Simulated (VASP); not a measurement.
Input of a VASP 6.6.1 run:

INCAR

```
ALGO     = Normal         # electronic algorithm
EDIFF    = 1E-7           # SCF threshold, eV
EDIFFG   = -0.005         # ionic threshold
ENCUT    = 600            # plane-wave cutoff, eV
GGA      = CA             # functional
IBRION   = 2              # ionic algorithm
ISIF     = 3              # what is computed and relaxed
ISMEAR   = 0              # smearing method
LASPH    = T              # aspherical terms in the spheres
LCHARG   = F              # write CHGCAR
LREAL    = F              # projectors in reciprocal space
LWAVE    = F              # write WAVECAR
NELM     = 80             # most SCF steps
NSW      = 90             # ionic steps
PREC     = Accurate       # precision mode
SIGMA    = 0.03           # smearing width, eV
```

KPOINTS

```
k-points
0
Gamma
  10 10 10
```

The input POSCAR:

```
BaO2                                    
1.0
   -1.8816625993      1.8816625993      3.3548287186
    1.8816625993     -1.8816625993      3.3548287186
    1.8816625993      1.8816625993     -3.3548287186
  Ba              O             
     1     2
Direct
     0.0000000000000000    0.0000000000000000    0.0000000000000000
     0.3907441142602539    0.3907441142602539    0.0000000000000000
     0.6092558857397461    0.6092558857397461    0.0000000000000000
```

Potentials or basis: VASP PAW LDA potentials, release 64 (Ba_sv, O).

The run is started by

```bash
$ cat potpaw_LDA.64/Ba_sv/POTCAR potpaw_LDA.64/O/POTCAR > POTCAR
$ mpirun -np 1 vasp_std > vasp.out
```

Problem. What does it give for the band gap on the k mesh?

Solution. 1.87 eV, direct.

Problem. Predict the relaxed volume.

Solution. 15.85 Å³/atom.

Final structure:
```
CELL_PARAMETERS angstrom
-1.88265 1.88265 3.35414
1.88265 -1.88265 3.35414
1.88265 1.88265 -3.35414
ATOMIC_POSITIONS crystal
Ba 0.00000 0.00000 0.00000
O 0.39069 0.39069 0.00000
O 0.60931 0.60931 0.00000
```

Caveat: spin-orbit coupling is left out, which moves the levels of the heavy elements. Expect the measured gap to be larger: semilocal functionals such as LDA lack the derivative discontinuity.

Timing: the LDA cell relaxation behind this (3 atoms in its input) took 2.3 min of wall time on one MPI rank of Intel Xeon Platinum 8488C (Sapphire Rapids). The host was shared with other jobs, which can slow a run.
